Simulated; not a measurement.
# Ni3Sn2S2: further runs on the relaxed cell

Aim: for Ni3Sn2S2, relax it again with other functionals.

Method: DFT PBE, scalar-relativistic, plane waves, PAW.

**1. The starting structure**

It takes space group R-3m (No. 166, trigonal). The conventional cell has a = 5.562 Å, b = 5.562 Å, c = 13.203 Å, α = 90.00°, β = 90.00°, γ = 120.00°. Ni (site symmetry 2/m) is surrounded by 2 S at 2.18 Å. Sn (site symmetry -3m) is surrounded by 6 Ni at 2.72 Å. Sn (site symmetry -3m) has 6 Ni at 2.78 Å and 2 S at 2.92 Å as nearest neighbours. Around S (site symmetry 3m) lie 3 Ni at 2.18 Å and 1 Sn at 2.92 Å.

As a file:

```
CELL_PARAMETERS angstrom
2.78095 1.60558 4.40102
-2.78095 1.60558 4.40102
0.00000 -3.21116 4.40102
ATOMIC_POSITIONS crystal
Ni 0.00000 0.50000 0.50000
Ni 0.50000 0.00000 0.50000
Ni 0.50000 0.50000 0.00000
Sn 0.50000 0.50000 0.50000
Sn 0.00000 0.00000 0.00000
S 0.22130 0.22130 0.22130
S 0.77870 0.77870 0.77870
```

It is the result of an earlier relaxation at this level (volume 16.84 Å³/atom; gap on the mesh: none (metal)).

**2. Relaxing with PBEsol**

input.yaml

```yaml
crystal:
  lattice:
    - [2.7809469875, 1.6055804918, 4.4010200181]
    - [-2.7809469875, 1.6055804918, 4.4010200181]
    - [0.0, -3.2111609837, 4.4010200181]
  atoms:
    - { symbol: Ni, position: [0.0, 0.5, 0.5] }
    - { symbol: Ni, position: [0.5, 0.0, 0.5] }
    - { symbol: Ni, position: [0.5, 0.5, 0.0] }
    - { symbol: Sn, position: [0.5, 0.5, 0.5] }
    - { symbol: Sn, position: [0.0, 0.0, 0.0] }
    - { symbol: S, position: [0.2212989521, 0.2212989521, 0.2212989521] }
    - { symbol: S, position: [0.7787010479, 0.7787010479, 0.7787010479] }
basis:
  ecutwfc: 420
kpoints:
  mp_grid: { grid: [9, 9, 9] }
hamiltonian:
  xc: pbesol
scf:
  occupations: { method: gaussian, width: 0.1 }
output:
  forces: true
  stress: true
  eigenvalues: true
relax:
  adjacent_minimum: "off"
  f_tol: 0.005
  max_steps: 50
  cell: { stress_tol: 0.05 }
```

Launch:

```console
> dft run input.yaml --threads 2 --pin off --max-ram 5120MiB --backend cpu --events-out ev --progress --plain --runs-dir out
```

The program printed:

```text
Warning: RAYON_NUM_THREADS=2 ignored (pool sized by the plan → 2); use --threads N
Engine: dft, x86_64-unknown-linux-gnu
Pseudopotentials: kind: paw
Pseudopotential: Ni, paw, valence charge 18, recommended cutoff 420 eV (normal), Ni.paw
Pseudopotential: Sn, paw, valence charge 14, recommended cutoff 420 eV (normal), Sn.paw
Pseudopotential: S, paw, valence charge 6, recommended cutoff 420 eV (normal), S.paw
Functional definition: PBEsol
  exchange = pbesol_x
  correlation = pbesol_c
Crystal: 7 atoms, lattice volume = 117.904 Å³
Basis set: ecut = 420 eV, 2295 PW (Γ), exchange–correlation on 80×80×80 points (8 copies of the dense FFT grid, shifted against one another)
Bands: 57, of which v1, the nominal top of the filled ones, is band 47 counted from 1 (46 counted from 0)
Symmetry: 12 space group operations
Space group: R-3m (ITA 166), of the structure as read, at distance tolerance 4.9e-5 Å
k-points: 85 of 729
Non-local potential: Ni, projectors of the file, l = 0: 3, l = 1: 2, l = 2: 3, l = 3: 1
Non-local potential: Sn, projectors of the file, l = 0: 2, l = 1: 2, l = 2: 2, l = 3: 2
Non-local potential: S, projectors of the file, l = 0: 2, l = 1: 2, l = 2: 2
PAW form: soft (Blöchl's): semilocal exchange-correlation on the pseudo side does not see the compensation charge
PAW frozen core: Ni, regenerated for the run's functional, and the local potential with it (the file was generated under x = pbe(κ = 0.804, μ = 0.2195149727645171), c = pbe(β = 0.06672455060314922))
PAW frozen core: Sn, regenerated for the run's functional, and the local potential with it (the file was generated under x = pbe(κ = 0.804, μ = 0.2195149727645171), c = pbe(β = 0.06672455060314922))
PAW frozen core: S, regenerated for the run's functional, and the local potential with it (the file was generated under x = pbe(κ = 0.804, μ = 0.2195149727645171), c = pbe(β = 0.06672455060314922))
PAW one-centre angular grid: Ni, 590 points (default); XC on 64 Gauss nodes
PAW one-centre angular grid: Sn, 590 points (default); XC on 64 Gauss nodes
PAW one-centre angular grid: S, 110 points (default); XC on 64 Gauss nodes
Initial density: superposition of atomic densities (neutral atoms: chi_scale 0, normalization atom), corrected by the library's trained network
Initial wavefunctions: pseudopotential atomic-orbital guess
Functional: x = pbesol(κ = 0.804, μ = 0.12345679012345678), c = pbesol(β = 0.046)
SCF iter   1: F=—  HF=-31087.326758 eV  |F-HF|=—  |Δ(HF+E_count)|=         —  Δρ=1.54e-2  dr2=1.84e-1  ethr=1.77e-3  ⟨swp⟩=7.4  Hψ=19307  notcnv=0  defer=22
preconditioner: auto → Kerker (q_TF=auto, 2.627 Å⁻¹)  [metal: Δε(μ)=0.003 eV  Ē_g=12.530 eV  σ=0.100 eV  W_gap=0.02  n_scr=26 (ndim 8)  ℏωp=28.6 eV  f_vac=0.000  D(μ)=4.56/eV (n_scr^D=26)]
SCF iter   2: F=—  HF=-31087.301153 eV  |F-HF|=—  |Δ(HF+E_count)|=   2.56e-2  Δρ=4.70e-3  dr2=2.50e-2  ethr=1.96e-4  ⟨swp⟩=2.8  Hψ=7964  notcnv=0  defer=127
SCF iter   3: F=—  HF=-31087.297410 eV  |F-HF|=—  |Δ(HF+E_count)|=   3.74e-3  Δρ=1.19e-3  dr2=3.15e-3  ethr=2.66e-5  ⟨swp⟩=1.0  Hψ=4658  notcnv=0  defer=127
SCF iter   4: F=—  HF=-31087.296737 eV  |F-HF|=—  |Δ(HF+E_count)|=   6.73e-4  Δρ=2.93e-4  dr2=1.90e-4  ethr=3.35e-6  ⟨swp⟩=2.0  Hψ=6512  notcnv=0  defer=127
SCF iter   5: F=—  HF=-31087.296698 eV  |F-HF|=—  |Δ(HF+E_count)|=   3.90e-5  Δρ=8.06e-5  dr2=1.24e-5  ethr=2.02e-7  ⟨swp⟩=2.2  Hψ=6871  notcnv=0  defer=127
SCF iter   6: F=—  HF=-31087.296692 eV  |F-HF|=—  |Δ(HF+E_count)|=   6.61e-6  Δρ=3.63e-5  dr2=1.53e-6  ethr=1.32e-8  ⟨swp⟩=2.0  Hψ=8228  notcnv=0  defer=127
SCF iter   7: F=—  HF=-31087.296692 eV  |F-HF|=—  |Δ(HF+E_count)|=   2.41e-9  Δρ=1.28e-5  dr2=2.55e-7  ethr=1.62e-9  ⟨swp⟩=2.5  Hψ=8292  notcnv=0  defer=127
SCF iter   8: F=-31087.296692 eV  HF=-31087.296692 eV  |F-HF|=2.09e-9  |Δ(HF+E_count)|=   3.83e-8  Δρ=3.40e-6  dr2=8.60e-9  ethr=1.06e-10  ⟨swp⟩=9.5  Hψ=19305  notcnv=0
SCF 1 converged in 8 iterations: F = -31087.296692 eV  dr2 = 8.60e-9
relax step   1: F+E_penalty+E_count = -31087.29669166 eV  Δ(F+E_penalty+E_count) = +0.000e0 eV  max|allowed force component| = 3.095e-1 eV/Å  Δτ_max = 0.0000 Å  P = -5.336 GPa  Ω = 117.904 Å³  (8 SCF iters, dr2 threshold 1.00e-7 eV, accepted)
Crystal: 7 atoms, lattice volume = 108.796 Å³
Basis set: ecut = 420 eV, 2109 PW (Γ), exchange–correlation on 80×80×80 points (8 copies of the dense FFT grid, shifted against one another)
Initial density: handed on by an earlier stage of this run
Initial wavefunctions: those handed on with the density
iter 1 solved again at ethr=2.79e-4 eV; its pass at ethr=3.10e-3 eV (dr2=2.62e-1 eV) is discarded
SCF iter   1: F=—  HF=-31087.434728 eV  |F-HF|=—  |Δ(HF+E_count)|=         —  Δρ=1.22e-2  dr2=2.59e-1  ethr=2.79e-4  ⟨swp⟩=1.8  Hψ=22014  notcnv=0
preconditioner: auto → Kerker (q_TF=auto, 2.663 Å⁻¹)  [metal: Δε(μ)=0.007 eV  Ē_g=12.930 eV  σ=0.100 eV  W_gap=0.04  n_scr=26 (ndim 8)  ℏωp=29.8 eV  f_vac=0.000  D(μ)=3.31/eV (n_scr^D=20)]
SCF iter   2: F=—  HF=-31087.410733 eV  |F-HF|=—  |Δ(HF+E_count)|=   2.40e-2  Δρ=5.62e-3  dr2=8.61e-2  ethr=2.76e-4  ⟨swp⟩=2.0  Hψ=5284  notcnv=0
SCF iter   3: F=—  HF=-31087.394639 eV  |F-HF|=—  |Δ(HF+E_count)|=   1.61e-2  Δρ=2.62e-3  dr2=1.27e-2  ethr=9.16e-5  ⟨swp⟩=1.8  Hψ=5281  notcnv=0
SCF iter   4: F=—  HF=-31087.392712 eV  |F-HF|=—  |Δ(HF+E_count)|=   1.93e-3  Δρ=9.35e-4  dr2=8.00e-4  ethr=1.35e-5  ⟨swp⟩=2.0  Hψ=5732  notcnv=0
SCF iter   5: F=—  HF=-31087.392583 eV  |F-HF|=—  |Δ(HF+E_count)|=   1.29e-4  Δρ=2.01e-4  dr2=5.56e-5  ethr=8.51e-7  ⟨swp⟩=2.2  Hψ=6851  notcnv=0
SCF iter   6: F=—  HF=-31087.392577 eV  |F-HF|=—  |Δ(HF+E_count)|=   6.44e-6  Δρ=6.86e-5  dr2=7.55e-6  ethr=5.92e-8  ⟨swp⟩=2.0  Hψ=7637  notcnv=0
SCF iter   7: F=—  HF=-31087.392575 eV  |F-HF|=—  |Δ(HF+E_count)|=   1.70e-6  Δρ=2.69e-5  dr2=1.04e-6  ethr=8.03e-9  ⟨swp⟩=2.0  Hψ=7811  notcnv=0
SCF iter   8: F=-31087.392575 eV  HF=-31087.392575 eV  |F-HF|=8.95e-8  |Δ(HF+E_count)|=   7.83e-8  Δρ=9.91e-6  dr2=1.39e-7  ethr=7.45e-10  ⟨swp⟩=6.3  Hψ=20815  notcnv=0
SCF 2 converged in 8 iterations: F = -31087.392575 eV  dr2 = 1.39e-7
relax step   2: F+E_penalty+E_count = -31087.39257468 eV  Δ(F+E_penalty+E_count) = -9.588e-2 eV  max|allowed force component| = 3.177e-1 eV/Å  Δτ_max = 0.0647 Å  P = +1.238 GPa  Ω = 108.796 Å³  energy of the carried Pulay correction = +2.735e-3 eV  (8 SCF iters, dr2 threshold 7.00e-7 eV, accepted)
Crystal: 7 atoms, lattice volume = 111.043 Å³
Basis set: ecut = 420 eV, 2157 PW (Γ), exchange–correlation on 80×80×80 points (8 copies of the dense FFT grid, shifted against one another)
iter 1 solved again at ethr=2.61e-5 eV; its pass at ethr=3.10e-3 eV (dr2=2.45e-2 eV) is discarded
SCF iter   1: F=—  HF=-31087.419847 eV  |F-HF|=—  |Δ(HF+E_count)|=         —  Δρ=4.19e-3  dr2=2.44e-2  ethr=2.61e-5  ⟨swp⟩=2.0  Hψ=23428  notcnv=0
preconditioner: auto → Kerker (q_TF=auto, 2.654 Å⁻¹)  [metal: Δε(μ)=0.013 eV  Ē_g=12.827 eV  σ=0.100 eV  W_gap=0.07  n_scr=26 (ndim 8)  ℏωp=29.5 eV  f_vac=0.000  D(μ)=3.83/eV (n_scr^D=26)]
SCF iter   2: F=—  HF=-31087.417677 eV  |F-HF|=—  |Δ(HF+E_count)|=   2.17e-3  Δρ=1.92e-3  dr2=7.41e-3  ethr=2.59e-5  ⟨swp⟩=1.0  Hψ=4845  notcnv=0
SCF iter   3: F=—  HF=-31087.416415 eV  |F-HF|=—  |Δ(HF+E_count)|=   1.26e-3  Δρ=7.30e-4  dr2=1.02e-3  ethr=7.88e-6  ⟨swp⟩=1.3  Hψ=4876  notcnv=0
SCF iter   4: F=—  HF=-31087.416275 eV  |F-HF|=—  |Δ(HF+E_count)|=   1.40e-4  Δρ=2.64e-4  dr2=7.69e-5  ethr=1.08e-6  ⟨swp⟩=2.0  Hψ=5633  notcnv=0
SCF iter   5: F=—  HF=-31087.416258 eV  |F-HF|=—  |Δ(HF+E_count)|=   1.66e-5  Δρ=6.36e-5  dr2=5.46e-6  ethr=8.18e-8  ⟨swp⟩=2.0  Hψ=6643  notcnv=0
SCF iter   6: F=-31087.416257 eV  HF=-31087.416258 eV  |F-HF|=3.84e-7  |Δ(HF+E_count)|=   4.88e-7  Δρ=2.08e-5  dr2=6.94e-7  ethr=7.45e-10  ⟨swp⟩=7.5  Hψ=22739  notcnv=0
SCF 3 converged in 6 iterations: F = -31087.416257 eV  dr2 = 6.94e-7
relax step   3: F+E_penalty+E_count = -31087.41625743 eV  Δ(F+E_penalty+E_count) = -2.368e-2 eV  max|allowed force component| = 9.600e-3 eV/Å  Δτ_max = 0.0342 Å  P = -0.327 GPa  Ω = 111.043 Å³  energy of the carried Pulay correction = +2.040e-3 eV  (6 SCF iters, dr2 threshold 7.00e-7 eV, accepted)
[... 12 lines left out ...]
relax step   4: F+E_penalty+E_count = -31087.41680170 eV  Δ(F+E_penalty+E_count) = -5.443e-4 eV  max|allowed force component| = 8.574e-3 eV/Å  Δτ_max = 0.0016 Å  P = -0.003 GPa  Ω = 110.666 Å³  energy of the carried Pulay correction = +2.156e-3 eV  (6 SCF iters, dr2 threshold 3.20e-7 eV, accepted)
[... 11 lines left out ...]
relax step   5: F+E_penalty+E_count = -31087.41681364 eV  Δ(F+E_penalty+E_count) = -1.193e-5 eV  max|allowed force component| = 6.758e-3 eV/Å  Δτ_max = 0.0010 Å  P = -0.039 GPa  Ω = 110.654 Å³  energy of the carried Pulay correction = +2.159e-3 eV  (6 SCF iters, dr2 threshold 4.59e-9 eV, accepted)
[... 11 lines left out ...]
relax step   6: F+E_penalty+E_count = -31087.41682742 eV  Δ(F+E_penalty+E_count) = -1.379e-5 eV  max|allowed force component| = 4.938e-5 eV/Å  Δτ_max = 0.0002 Å  P = +0.000 GPa  Ω = 110.626 Å³  energy of the carried Pulay correction = +2.168e-3 eV  (6 SCF iters, dr2 threshold 2.85e-9 eV, accepted)
Basis set: ecut = 420 eV, 2133 PW (Γ), exchange–correlation on 72×72×72 points (8 copies of the dense FFT grid, shifted against one another)
Initial wavefunctions: pseudopotential atomic-orbital guess (no wavefunctions were taken with the density)
iter 1 solved again at ethr=6.49e-7 eV; its pass at ethr=3.10e-3 eV (dr2=6.10e-4 eV) is discarded
SCF iter   1: F=—  HF=-31087.414479 eV  |F-HF|=—  |Δ(HF+E_count)|=         —  Δρ=7.86e-5  dr2=8.92e-7  ethr=6.49e-7  ⟨swp⟩=3.0  Hψ=30312  notcnv=0
eigensolver tolerance schedule: the retry pair's looser diagonalisation over-reported the residual by 682.44 of it (diagonalisation noise at 0.17 of the residual, at the tolerance the schedule requests for it); recorded, not acted on — ethr = c·dr2/N_el stays at c = 1.0e-1
SCF iter   2: F=—  HF=-31087.414469 eV  |F-HF|=—  |Δ(HF+E_count)|=   1.07e-5  Δρ=6.51e-5  dr2=2.55e-6  ethr=9.49e-10  ⟨swp⟩=2.7  Hψ=9529  notcnv=0
SCF iter   3: F=—  HF=-31087.414468 eV  |F-HF|=—  |Δ(HF+E_count)|=   3.04e-7  Δρ=1.61e-5  dr2=1.53e-7  ethr=9.49e-10  ⟨swp⟩=2.9  Hψ=7061  notcnv=0
SCF iter   4: F=—  HF=-31087.414468 eV  |F-HF|=—  |Δ(HF+E_count)|=   1.26e-8  Δρ=2.27e-6  dr2=2.84e-9  ethr=1.62e-10  ⟨swp⟩=2.0  Hψ=6533  notcnv=0
SCF iter   5: F=—  HF=-31087.414468 eV  |F-HF|=—  |Δ(HF+E_count)|=   3.98e-9  Δρ=1.14e-6  dr2=1.42e-9  ethr=3.02e-12  ⟨swp⟩=2.0  Hψ=8862  notcnv=0
SCF iter   6: F=—  HF=-31087.414468 eV  |F-HF|=—  |Δ(HF+E_count)|=  3.67e-10  Δρ=2.23e-7  dr2=1.03e-10  ethr=1.52e-12  ⟨swp⟩=2.0  Hψ=7023  notcnv=0
SCF iter   7: F=-31087.414468 eV  HF=-31087.414468 eV  |F-HF|=3.64e-12  |Δ(HF+E_count)|=  4.37e-11  Δρ=8.71e-8  dr2=1.99e-11  ethr=1.00e-12  ⟨swp⟩=4.4  Hψ=17258  notcnv=0
SCF 7 converged in 7 iterations: F = -31087.414468 eV  dr2 = 1.99e-11
relax step   7: F+E_penalty+E_count = -31087.41446832 eV  Δ(F+E_penalty+E_count) = +2.359e-3 eV  max|allowed force component| = 9.970e-7 eV/Å  Δτ_max = 0.0000 Å  P = +0.012 GPa  Ω = 110.626 Å³  stress off target by 1.65e-2 GPa  SCF on the basis re-selected at this cell (its energy is not comparable with the rows above)  (7 SCF iters)
basis re-selected at this cell: Δ(F+E_penalty+E_count) = +2.359e-3 eV, ΔP = +0.012 GPa vs the last step (what re-selecting the basis moved, of the pressure what is left beyond the Pulay correction that the steps carried, after the strain that the cell walked since its last selection, with what the two solves' SCF thresholds leave and, on support functions, any second-order correction that the steps lacked; it is no measure of the basis error at this ecutwfc). The dense FFT grid was sized anew with the basis: this SCF ran on 36×36×36 points, the steps before it on 40×40×40, so part of this shift can come from that change (see relax.cell in the input reference). This SCF's stress stands 1.65e-2 GPa from its target on what of the cell is left free (relax.cell.stress_tol is 5.00e-2 GPa) and its largest allowed force component is 9.97e-7 eV/Å (relax.f_tol is 5.00e-3 eV/Å): within both
SCF converged after 7 iterations
Free energy (F): -31087.414468 eV
Harris-Foulkes:  -31087.414468 eV  (|F-HF|=3.64e-12)
Internal energy: -31087.395893 eV  (E = F + TS)
E sigma→0 (E₀):  -31087.405180 eV
Entropy (-TS):   -0.018576 eV (-2.654 meV/atom)
Fermi energy:    13.580970 eV
--- Per-component energies (eV) ---
  E_band       = -1126.903513
  E_kinetic    = 1449.269906
  E_local      = -15838.412112  (includes V_loc(G=0)·N_el)
  E_nonlocal   = 1918.433362
  E_hartree    = 7178.440590
  E_xc         = -1207.688657
  E_vxc        = -701.365163  (∫ρ·V_xc dr)
  E_paw        = -14095.527020  (= ΣΔE_a)
  E_vpaw       = -2311.712762  (= ΣTr[D̂ρ^β])
  E_aug_tail   = 0.001631  (compensation charges beyond the density's cutoff)
  E_ewald      = -10493.199036
  E_core_change = 1.285445  (= ΣΔE_core)
  E_smearing   = -0.018576  (= −TS)
  E_closure    = 0.000000  (closes the sum)
  Σ components = -31087.414468   (vs F -31087.414468, Δ=0.00e0)
--- Forces (eV/Å), atoms counted from 1 ---
  atom   1  Ni    -0.00000000     0.00000000    -0.00000000
  atom   2  Ni     0.00000000    -0.00000000     0.00000000
  atom   3  Ni     0.00000000    -0.00000000     0.00000000
  atom   4  Sn     0.00000000     0.00000000    -0.00000000
  atom   5  Sn    -0.00000000    -0.00000000    -0.00000000
  atom   6  S      0.00000000     0.00000000    -0.00000100
  atom   7  S      0.00000000     0.00000000     0.00000100
  max |Σ_I F_I| component: 1.62e-17 eV/Å
--- Stress (GPa, compression-positive) ---
        0.010090       0.000000      -0.000000
        0.000000       0.010090      -0.000000
        0.000000      -0.000000       0.016485
  P = ⅓ Tr σ = 0.0122 GPa (0.122 kbar)
--- Band table (eV; the first three rows and the last of 85) ---
  k-point 0: bands = ["-89.4583", "-89.4529", "-89.4529", "-50.3023", "-50.2704", "-50.2704", "-49.9456", "-49.9174", "-49.9174", "-49.8660", "-49.8660", "-49.8471", "-8.0194", "-8.0194", "-7.9693", "-7.9693", "-7.9516", "-7.9156", "-7.8586", "-7.8586", "-7.7978", "-7.7978", "-1.4806", "0.3441", "5.1391", "6.8140", "7.4950", "7.5485", "7.5485", "8.7637", "9.6479", "9.6479", "10.6820", "10.6908", "10.6908", "10.8083", "10.8083", "11.1699", "11.3502", "11.3502", "11.6670", "11.6670", "12.0415", "12.1169", "12.1169", "12.8001", "13.1430", "13.2203", "13.2203", "13.7353", "16.7944", "16.7944", "16.8278", "16.8278", "17.7716", "21.6926", "23.5079"]
  k-point 1: bands = ["-89.4582", "-89.4531", "-89.4529", "-50.3014", "-50.2712", "-50.2704", "-49.9449", "-49.9181", "-49.9172", "-49.8663", "-49.8657", "-49.8477", "-8.0191", "-8.0189", "-7.9682", "-7.9678", "-7.9502", "-7.9163", "-7.8594", "-7.8593", "-7.7982", "-7.7976", "-1.4255", "0.2950", "5.1089", "6.6643", "7.4544", "7.5670", "7.5750", "8.7495", "9.4994", "9.7199", "10.5088", "10.6039", "10.6812", "10.7867", "10.8666", "11.2757", "11.3781", "11.4060", "11.7005", "11.7767", "12.0420", "12.1479", "12.1661", "12.8458", "13.1801", "13.2744", "13.5315", "13.8262", "16.4786", "16.4867", "16.9891", "17.3243", "17.8099", "21.4695", "22.8651"]
  k-point 2: bands = ["-89.4578", "-89.4535", "-89.4529", "-50.2989", "-50.2735", "-50.2703", "-49.9427", "-49.9198", "-49.9166", "-49.8671", "-49.8647", "-49.8493", "-8.0182", "-8.0176", "-7.9652", "-7.9637", "-7.9461", "-7.9183", "-7.8618", "-7.8612", "-7.7989", "-7.7968", "-1.2654", "0.1496", "5.0389", "6.2243", "7.4004", "7.6316", "7.8338", "8.6479", "9.1398", "9.7927", "10.3139", "10.4858", "10.5899", "10.7657", "10.9534", "11.3399", "11.4962", "11.5720", "11.7795", "11.9665", "12.0366", "12.1697", "12.2714", "12.9923", "13.1573", "13.4674", "14.0101", "14.4767", "15.9603", "16.2317", "17.1140", "18.0589", "18.1806", "20.9044", "21.9006"]
  k-point 84: bands = ["-89.4582", "-89.4531", "-89.4529", "-50.3015", "-50.2712", "-50.2704", "-49.9450", "-49.9181", "-49.9172", "-49.8663", "-49.8657", "-49.8477", "-8.0142", "-8.0136", "-7.9528", "-7.9519", "-7.9365", "-7.9256", "-7.8654", "-7.8650", "-7.8027", "-7.8022", "-0.5903", "-0.4082", "4.4064", "5.5452", "7.6117", "7.7533", "8.5804", "8.7257", "8.7578", "9.4053", "9.4566", "10.4573", "10.6800", "10.7173", "10.7325", "11.2029", "11.6858", "11.6934", "11.9969", "12.0092", "12.0514", "12.6462", "12.7219", "13.1844", "13.4212", "13.5163", "14.9772", "15.9745", "16.7814", "16.8195", "16.9893", "18.8526", "19.1680", "19.9796", "20.5218"]
--- Relaxed structure (6 steps of the walk, 6 accepted, 1 SCFs on fresh bases) ---
  F+E_penalty+E_count = -31087.41446832 eV   max|allowed force component| = 9.970e-7 eV/Å   (the final SCF, on the basis selected at the relaxed cell)
  cell:  # Å, volume = 110.6256 Å³
    - [2.71179328599615, 1.5656545836400515, 4.34261923479307]
    - [-2.71179328599615, 1.5656545836400515, 4.34261923479307]
    - [2.6854348393132777e-33, -3.1313091673294395, 4.342619234775282]
  atoms:
    - { symbol: Ni, position: [0.0, 0.5, 0.4999999999999999] }
    - { symbol: Ni, position: [0.5, 0.0, 0.4999999999999999] }
    - { symbol: Ni, position: [0.4999999999999999, 0.4999999999999999, 5.551115123125783e-17] }
    - { symbol: Sn, position: [0.49999999999999994, 0.49999999999999994, 0.49999999999999994] }
    - { symbol: Sn, position: [2.346214044378942e-21, 2.3462140443711083e-21, 2.346214044377972e-21] }
    - { symbol: S, position: [0.2188045725926075, 0.2188045725926075, 0.21880457259260752] }
    - { symbol: S, position: [0.7811954274073922, 0.7811954274073922, 0.7811954274073923] }
```

It took 5.3 min on 2 threads of Intel Xeon at 2.50GHz (Skylake/Cascade Lake), shared host; peak memory 0.77 GiB.

Relaxation path:

```csv
step,E - E(step 1) (eV/cell),largest force component (eV/Å),pressure (GPa),volume (Å³)
1,0.0000,0.3095,-5.34,117.90
2,-0.0959,0.3177,1.24,108.80
3,-0.1196,0.0096,-0.33,111.04
4,-0.1201,0.0086,0.00,110.67
5,-0.1201,0.0068,-0.04,110.65
6,-0.1201,0.0000,0.00,110.63
7,-0.1178,0.0000,0.01,110.63
```

Step 1 is the start. Step 7 repeats the geometry before it on a plane-wave basis chosen anew for that cell, so its energy need not be comparable with the rows above.

Lengths and angles in the start's conventional setting:

|  | before | after | change |
| --- | --- | --- | --- |
| a (Å) | 5.562 | 5.424 | -2.5 % |
| b (Å) | 5.562 | 5.424 | -2.5 % |
| c (Å) | 13.203 | 13.028 | -1.3 % |
| volume (Å³/atom) | 16.84 | 15.80 | -6.2 % |
| shortest distance (Å) | 2.183 | 2.163 | -0.9 % |
| space group (0.01 Å) | R-3m | R-3m | same |

Forces and stress were held to the start's 12 operations: a distortion of lower symmetry was not tested.

(Continued in part 2 of 3.)
